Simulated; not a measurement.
# From the elastic tensor of GeP3 to moduli and sound speeds

All numbers below come from an electronic-structure code, DFT PBE, scalar-relativistic, plane waves, PAW. Settings: 420 eV plane-wave cutoff, Γ-centred 6×6×6 mesh, Fermi-Dirac smearing of 0.15 eV. No spin polarisation.

Space group R-3m (No. 166), trigonal, a = 7.112 Å, c = 10.042 Å. Around Ge lie 3 P at 2.49 Å and 3 P at 2.86 Å; P is surrounded by 2 P at 2.23 Å, 1 Ge at 2.49 Å and 1 Ge at 2.86 Å.

It was relaxed at this level from a cell as deposited in COD. In a metal, frequencies and elastic constants depend on the k mesh and the smearing, soft modes and shear constants most.

Relaxed-ion constants (GPa, on the Cartesian axes of the calculation):
C11 = 145.9, C12 = 37.0, C13 = 26.1, C14 = 10.9, C22 = 145.9, C23 = 26.1, C24 = -10.9, C33 = 45.1, C44 = 33.4, C55 = 33.4, C56 = 10.9, C66 = 54.5 GPa; the others vanish.

Density 3.750 g/cm³; 8 atoms in 146.62 Å³.

With S = C⁻¹: B_V = (C11+C22+C33+2(C12+C13+C23))/9, G_V = (C11+C22+C33−C12−C13−C23+3(C44+C55+C66))/15, 1/B_R = S11+S22+S33+2(S12+S13+S23), 15/G_R = 4(S11+S22+S33−S12−S13−S23)+3(S44+S55+S66); Hill is their mean. Then v_l = √((B+4G/3)/ρ), v_t = √(G/ρ), v_m = [(2/v_t³+1/v_l³)/3]^(−1/3) and Θ = (ħ/k_B)·v_m·(6π²n/V)^(1/3) for n atoms in the volume V; E = 9BG/(3B+G), ν = (3B−2G)/(2(3B+G)) and A^U = 5G_V/G_R + B_V/B_R − 6.

| Item | Value |
| --- | --- |
| Bulk modulus, Voigt / Reuss / Hill | 57.2 / 40.8 / 49.0 GPa |
| Shear modulus, Voigt / Reuss / Hill | 40.8 / 32.6 / 36.7 GPa |
| Young's modulus | 88 GPa |
| Poisson ratio | 0.200 |
| Pugh ratio B/G | 1.34 (under 1.75, the rule of thumb for brittle) |
| Universal anisotropy index | 1.65 |
| Longitudinal and transverse sound speeds | 5110 and 3128 m/s |
| Debye temperature from the mean sound speed | 390 K |

Timing: the PBE elastic-constant run behind this (8 atoms in its input) needed 9.4 min (wall time) on one thread of Intel Xeon Platinum 8488C (Sapphire Rapids), with a peak memory of 0.7 GiB. Command: `dft run input.yaml --threads 1 --pin off --max-ram 2560MiB --backend cpu --events-out ev --progress --plain --runs-dir out`. The host was shared, and the program was a development build.
